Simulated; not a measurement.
Computed with an electronic-structure code, DFT PBE, scalar-relativistic, plane waves, PAW. All cells share a 420 eV cutoff and Γ-centred k meshes spaced at most 0.3 Å⁻¹ (0.19 for metals, 2π included).

All energies are static (0 K, no zero-point motion). Larger cells and other orderings weren't all tried, so the list isn't exhaustive. The k mesh leaves about 4 meV/atom of noise in metals. Spin–orbit coupling is left out. No run is spin-polarised.

6 distinct structures were compared, and only named types are asked about.

(1) Which is lower for Ta₃Sn, the Cu3Au (L1_2) or the A15 structure, and by how much?

(2) Which is lower for Ta₃Sn, the BiF3 (D0_3) or the A15 structure, and by how much?

(3) Which is lower for Ta₃Sn, the TiAl3 (D0_22) or the Cu3Au (L1_2) structure, and by how much?

Answers

(1) The A15 structure, by 74 meV/atom. It takes 18.8 Å³/atom against 18.9.

(2) The A15 structure, by 216 meV/atom. It takes 18.8 Å³/atom against 18.9.

(3) The Cu3Au (L1_2) structure, by 56 meV/atom. It takes 18.9 Å³/atom against 19.0.

Cost: 8 of the runs behind this (PBE cell relaxation; inputs of 2 to 30 atoms) needed 8.3 s to 6.6 min of wall time each (median 61 s), on 1 to 4 threads of Arm Neoverse V1 (where recorded). Some hosts were shared, and the program was a development build.
